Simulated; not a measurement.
## AlIr under changes of volume

One of the cells (13.427 Å³/atom); the others are scaled copies at fixed shape and fractional positions:

```
Ir Al
1.0
     2.99455    0.00000    0.00000
     0.00000    2.99455    0.00000
     0.00000    0.00000    2.99455
Ir Al
1 1
Direct
  0.50000 0.50000 0.50000
  0.00000 0.00000 0.00000
```

The cell comes from a database or a generator and needn't be the stable form of this composition.

```yaml
Program: an electronic-structure code
Functional: LDA
Potentials_or_basis: all-electron LAPW, scalar-relativistic
Cutoff: 247 eV (chosen from the basis error)
Basis_error_allowed: 0.001 eV/atom
k_mesh: 9 × 9 × 9
Occupations: fermi-dirac, width 0.05 eV
Spin: no spin polarisation
```

```tsv
volume (Å³/atom)	energy over the lowest point (meV/atom)	pressure (GPa)
12.621	13.16	10.0
12.890	1.75	3.9
13.158	0.00	-1.6
13.427	6.84	-6.4
13.695	21.35	-10.7
13.964	42.69	-14.5
14.232	?	?
```

Q: What does the run at 14.232 Å³/atom give?

A: Energy over the lowest point 70.10 meV/atom; pressure -18.0 GPa.

Worked out: A Birch-Murnaghan fit of order 3 (a polynomial in V^(-2/3)) to the other rows has its minimum at 13.08 Å³/atom with B0 = V·E''(V) = 259 GPa and B' = 4.6. It gives 70.04 meV/atom at 14.232 Å³/atom, against the run's 70.10, and -dE/dV = -18.0 GPa, against -18.0.

Energies are extrapolated to zero smearing.

Run times: 7 timed runs behind this (LDA single point; inputs of 2 atoms) needed 8 to 11 s of wall time each (median 8.7 s), on one thread of Intel Xeon at 2.7 GHz. Launch command: `dft run input.yaml --threads 1 --pin off --max-ram 3072MiB --backend cpu --events-out ev --progress --plain --runs-dir out`. The hosts were shared, and the program was a development build.
